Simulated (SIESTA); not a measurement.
MnAu:

```
Au Mn
1.0
     3.18872    0.00000    0.00000
     0.00000    3.18872    0.00000
     0.00000    0.00000    3.30986
Au Mn
1 1
Direct
  0.00000 0.00000 0.00000
  0.50000 0.50000 0.50000
```

The cell comes from a database or a generator and needn't be the stable form of this composition.

Alike in all runs: program SIESTA 5.4.2; functional PBE; potentials or basis PseudoDojo 0.4 standard (PBE files); basis DZP (energy shift 0.003 Ry; two zetas on semicore shells); grid cutoff 800 Ry; energy shift 0.003 Ry; k mesh 8 × 8 × 8; occupations fermi-dirac, width 0.05 eV.

Starts and where they ended:

```tsv
start	free energy over the lowest (meV/atom)	net moment (μB)	site or absolute moments (μB)	gap
collinear spin, ferromagnetic start of up to 4 μB; fixed moment 3	269.9	3.00	Au -0.40; Mn +3.40	-
collinear spin, ferromagnetic start of up to 4 μB; fixed moment 0	910.9	0.00	-	-
collinear spin, ferromagnetic start of up to 4 μB; fixed moment 5	165.0	5.00	Au +0.10; Mn +4.90	-
collinear spin, ferromagnetic start of up to 4 μB; fixed moment 4	0.0	4.00	Au -0.28; Mn +4.28	-
collinear spin, ferromagnetic start of up to 4 μB; fixed moment 2	613.8	2.00	Au -0.32; Mn +2.32	-
```

All polarised runs hold their moment fixed, so the table maps the energy against it. A still lower state may exist.

Caveats: the basis of atomic orbitals isn't converged, which shifts pressures, moduli and gaps; the total moment is fixed, so each spin has its own Fermi level; the moment is held away from its start (some runs); the starting moments collapsed, and a magnetic state may lie lower (some runs).

Timing: 5 timed runs behind this (PBE single point; inputs of 2 atoms) took 1.9 to 3.5 min of wall time each (median 2.7 min), on one thread of Intel Xeon Platinum 8488C (Sapphire Rapids). Launch command of the longest: `siesta < MnAu.fdf > MnAu.out 2>&1`. The hosts were shared with other jobs, which can slow a run.
